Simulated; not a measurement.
This script for a convergence test of the k-point mesh of GaAs, space group Imm2 with the program, Python API holds a mistake.

Script `kconv.py`:
```python
"""k-point test for GaAs."""

import logging
import sys
import warnings

import dft as az
import matplotlib.pyplot as plt

logging.basicConfig(stream=sys.stdout, format="%(levelname)s:%(name)s:%(message)s")
log = logging.getLogger("run")
log.setLevel(logging.INFO)

XC = "pbe"
SMEARING = "fixed"

warnings.simplefilter("ignore", az.DeckWarning)

structure = (
    az.Lattice.of((-2.47805, 2.631704, 1.484833), (2.47805, -2.631704, 1.484833), (2.47805, 2.631704, -1.484833))
    .atom("Ga", (0.602063, 0.102063, 0.5))
    .atom("As", (0.952416, 0.952416, 0.0))
)

calculation = structure.calculation()
calculation = calculation.functional(XC)
calculation = calculation.basis(21 * az.Ha)
calculation = calculation.occupations(SMEARING)
calculation = calculation.forces()
calculation = calculation.stress()

rows = []
for value in [(4, 4, 4), (6, 6, 6), (8, 8, 8), (10, 10, 10), (12, 12, 12)]:
    r = calculation.kpoints(*value).run(threads=1, backend="cpu").report
    rows.append((value, r["free_energy_ev"] / len(r["lattice"]["sites"]), r["n_iterations"], sum(r["stress_gpa"][i][i] for i in range(3)) / 3, max(abs(f) for row in r["forces_ev_ang"] for f in row), r["n_kpoints"]))

log.info("        mesh   F/atom (eV)    iterations       P (GPa)  max component (eV/A)      k-points")
for row in rows:
    log.info(f"{str(row[0]):>12s}  {row[1]:12.5f}  {row[2]:12d}  {row[3]:12.3f}  {row[4]:20.4f}  {row[5]:12d}")

# differences from the last row
for row in rows[:-1]:
    shift = 1000 * (row[1] - rows[-1][1])
    log.info(f"{row[0]}: {shift:+.2f} meV/atom" + ("  (within 2 meV)" if abs(shift) < 2 else ""))
plt.figure(figsize=(4.5, 3))
plt.plot([str(row[0]) for row in rows], [1000 * (row[1] - rows[-1][1]) for row in rows], "o-")
plt.xlabel("mesh")
plt.ylabel("F - F(last) (meV/atom)")
plt.tight_layout()
plt.savefig("kconv.png", dpi=100)
```

```console
$ python kconv.py
RunWarning: iter 1: σ=0 fill of 14 bands saw a band overlap (occupied 12.6099 eV > unoccupied 8.7033 eV) — on an unconverged iterate often a transient of an unconverged empty band; one that stands at [...]
RunWarning: the bands overlap at the fill by count (14 filled at each k-point of a channel): the highest filled level, 12.593505 eV at k-index 2, stands 3.9472 eV over the lowest empty one, 8.646317 [...]
INFO:run:        mesh   F/atom (eV)    iterations       P (GPa)  max component (eV/A)      k-points
INFO:run:   (4, 4, 4)   -4319.20758             7         3.073                0.1672            18
INFO:run:   (6, 6, 6)   -4319.20031             7         4.057                0.1185            46
INFO:run:   (8, 8, 8)   -4319.20740             6         4.229                0.1184            95
INFO:run:(10, 10, 10)   -4319.21068             6         4.175                0.1134           171
INFO:run:(12, 12, 12)   -4319.21085             6         4.147                0.1157           280
INFO:run:(4, 4, 4): +3.26 meV/atom
INFO:run:(6, 6, 6): +10.54 meV/atom
INFO:run:(8, 8, 8): +3.45 meV/atom
INFO:run:(10, 10, 10): +0.17 meV/atom  (within 2 meV)
```
(Warnings from the package without file and line, shortened, repeats left out.)

The script ran to its end, but the result can't be trusted. Why?

The fault: fixed occupations, though the bands overlap at this level of theory. Mended:

`kconv.py`:
```python
"""k-point test for GaAs."""

import logging
import sys
import warnings

import dft as az
import matplotlib.pyplot as plt

logging.basicConfig(stream=sys.stdout, format="%(levelname)s:%(name)s:%(message)s")
log = logging.getLogger("run")
log.setLevel(logging.INFO)

XC = "pbe"
SMEARING = "fermi_dirac"
SIGMA = 0.1

warnings.simplefilter("ignore", az.DeckWarning)

structure = (
    az.Lattice.of((-2.47805, 2.631704, 1.484833), (2.47805, -2.631704, 1.484833), (2.47805, 2.631704, -1.484833))
    .atom("Ga", (0.602063, 0.102063, 0.5))
    .atom("As", (0.952416, 0.952416, 0.0))
)

calculation = structure.calculation()
calculation = calculation.functional(XC)
calculation = calculation.basis(21 * az.Ha)
calculation = calculation.occupations(SMEARING, width=SIGMA)
calculation = calculation.forces()
calculation = calculation.stress()

rows = []
for value in [(4, 4, 4), (6, 6, 6), (8, 8, 8), (10, 10, 10), (12, 12, 12)]:
    r = calculation.kpoints(*value).run(threads=1, backend="cpu").report
    rows.append((value, r["free_energy_ev"] / len(r["lattice"]["sites"]), r["n_iterations"], sum(r["stress_gpa"][i][i] for i in range(3)) / 3, max(abs(f) for row in r["forces_ev_ang"] for f in row), r["n_kpoints"]))

log.info("        mesh   F/atom (eV)    iterations       P (GPa)  max component (eV/A)      k-points")
for row in rows:
    log.info(f"{str(row[0]):>12s}  {row[1]:12.5f}  {row[2]:12d}  {row[3]:12.3f}  {row[4]:20.4f}  {row[5]:12d}")

# differences from the last row
for row in rows[:-1]:
    shift = 1000 * (row[1] - rows[-1][1])
    log.info(f"{row[0]}: {shift:+.2f} meV/atom" + ("  (within 2 meV)" if abs(shift) < 2 else ""))
plt.figure(figsize=(4.5, 3))
plt.plot([str(row[0]) for row in rows], [1000 * (row[1] - rows[-1][1]) for row in rows], "o-")
plt.xlabel("mesh")
plt.ylabel("F - F(last) (meV/atom)")
plt.tight_layout()
plt.savefig("kconv.png", dpi=100)
```

The mended script runs so:

```console
$ python kconv.py
INFO:run:        mesh   F/atom (eV)    iterations       P (GPa)  max component (eV/A)      k-points
INFO:run:   (4, 4, 4)   -4319.61676             8        -1.561                0.0607            18
INFO:run:   (6, 6, 6)   -4319.56311             7         0.405                0.0038            46
INFO:run:   (8, 8, 8)   -4319.59659             6        -0.239                0.0081            95
INFO:run:(10, 10, 10)   -4319.57589             6        -0.108                0.0163           171
INFO:run:(12, 12, 12)   -4319.58129             6        -0.111                0.0204           280
INFO:run:(4, 4, 4): -35.47 meV/atom
INFO:run:(6, 6, 6): +18.18 meV/atom
INFO:run:(8, 8, 8): -15.30 meV/atom
INFO:run:(10, 10, 10): +5.40 meV/atom
```

What to keep in mind:
- Pressure is positive in compression.
- This cell is a computed structure, which may not be the phase found in nature.
- Shifts are counted from the finest mesh, which is itself no proven limit.
- Timing: 47 s on 1 thread of Intel(R) Xeon(R) Platinum 8259CL CPU @ 2.50GHz (Skylake/Cascade Lake), with other jobs on the host, peak memory 0.73 GiB.
